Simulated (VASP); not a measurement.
Crystal: NdAs.

```
Nd As
1.0
     3.88381    0.00000    0.00000
     0.00000    3.88381    0.00000
     0.00000    0.00000    3.27663
Nd As
1 1
Direct
  0.00000 0.00000 0.00000
  0.50000 0.50000 0.50000
```

The cell comes from a database or a generator and needn't be the stable form of this composition.

| Property | Result |
| --- | --- |
| Program | VASP 6.6.1 |
| Task | single point |
| Functional | PBE |
| Potentials or basis | VASP PAW PBE potentials, release 64 (Nd, As) |
| Cutoff | 520 eV |
| k mesh | 7 × 7 × 8 |
| Occupations | fermi-dirac, width 0.05 eV |
| Spin | collinear spin, ferromagnetic start |
| Starting moments | [3.0, 0.0] μB |

On this cell: pressure -1.2 GPa; largest force under 0.003 eV/Å; net moment 3.56 μB per cell; site moments Nd +3.23; As -0.09 μB; band gap on the k mesh none (metal or under the smearing width).

The same run follows on a disturbed copy (atoms moved at random, drawn with an rms of 0.05 Å):

```
Nd As
1.0
     3.88381    0.00000    0.00000
     0.00000    3.88381    0.00000
     0.00000    0.00000    3.27663
Nd As
1 1
Direct
  0.98769 0.99540 0.00424
  0.50823 0.49742 0.49933
```

Q: What changes?

A: The energy (extrapolated to zero smearing) moves by +4.2 meV/atom; pressure -1.0 GPa; largest force 0.201 eV/Å; net moment 3.56 μB per cell; site moments Nd +3.23; As -0.09 μB; band gap on the k mesh none (metal or under the smearing width).

Forces in eV/Å, atoms in the order of the input:
```
Nd   0.199  0.020 -0.020
As  -0.199 -0.020  0.020
```

Stress tensor (GPa, compression positive):
```
-1.67  0.03 -0.03
 0.03 -1.53  0.00
-0.03  0.00  0.10
```

Caveats: the magnetic or orbital state may not be the lowest; spin-orbit coupling is left out, which moves the levels of the heavy elements; without U or exact exchange the f levels are misplaced, which can close gaps and shift moments and volumes.

Time and hardware: of two timed runs behind this (PBE single point; inputs of 2 atoms), the shorter took 1.9 min of wall time and the longer 7.6 min, on one MPI rank of Intel Xeon 6975P-C (Granite Rapids). Launch command: `mpirun -np 1 vasp_std > vasp.out`. The hosts were shared, so the times are rough.
